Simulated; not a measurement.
Input and command of a plane-wave DFT calculation:

```yaml
crystal:
  lattice:
    - [3.8866153942, 0.0, 0.0]
    - [0.0, 3.8866153942, 0.0]
    - [0.0, 0.0, 3.8866153942]
  atoms:
    - { symbol: Li, position: [0.0, 0.5, 0.5] }
    - { symbol: Li, position: [0.5, 0.0, 0.5] }
    - { symbol: Li, position: [0.5, 0.5, 0.0] }
    - { symbol: Cl, position: [0.0, 0.0, 0.0] }
    - { symbol: O, position: [0.5, 0.5, 0.5] }
basis:
  ecutwfc: 420
kpoints:
  mp_grid: { grid: [6, 6, 6] }
  band_path:
    path:
      - [[0.0, 0.0, 0.0], [0.0, 0.5, 0.0], [0.5, 0.5, 0.0], [0.0, 0.0, 0.0], [0.5, 0.5, 0.5], [0.0, 0.5, 0.0]]
      - [[0.5, 0.5, 0.5], [0.5, 0.5, 0.0]]
    npoints: 4
hamiltonian:
  xc: hse06
scf:
  occupations: { method: gaussian, width: 0.02 }
output:
  forces: true
  stress: true
  eigenvalues: true
  populations: true
  dos: { projected: true, de: 0.02 }
  bader: false
```

```bash
dft run input.yaml --threads 2 --pin off --max-ram 5120MiB --backend cpu --events-out ev --progress --plain --runs-dir out
```

Processor: Arm Neoverse V2, 2 threads, on a host shared with other jobs.

Problem. Estimate time, memory and problem size.

Solution. About 3.8 min on 2 threads of Arm Neoverse V2, on a shared host, peak memory 1.7 GiB. It solves 16 bands at 20 k points (the mesh reduced by the symmetry that the task leaves, which can be less than the crystal's) with about 1189 plane waves, in 13 SCF iterations.
